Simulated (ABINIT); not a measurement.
The system is ZrS.

```
Zr S
1.0
     0.00000    2.62500    2.62500
     2.62500    0.00000    2.62500
     2.62500    2.62500    0.00000
Zr S
1 1
Direct
  0.00000 0.00000 0.00000
  0.50000 0.50000 0.50000
```

Base run:

```yaml
Program: ABINIT 10.8.3 (patched build)
Functional: LDA
Potentials_or_basis: JTH PAW LDA v2.0
Cutoff: 544 eV
k_mesh: 9 × 9 × 9
Occupations: fermi-dirac, width 0.05 eV
Spin: no spin polarisation
```

Its results: band gap on the k mesh none (metal or under the smearing width); pressure -9.3 GPa.

Task: The run is repeated on the same cell with these changes: functional from LDA to PBE; potentials or basis from JTH PAW LDA v2.0 to JTH PAW PBE v2.0. What comes out?

Result: Band gap on the k mesh none (metal or under the smearing width); pressure -1.9 GPa.

Wall times with 2 atoms in the input: LDA band structure, 40 s; PBE band structure, 60 s. They ran on one thread of Arm Neoverse V1. The times give a sense of scale, and aren't a controlled comparison. The hosts were shared, so the times are rough.
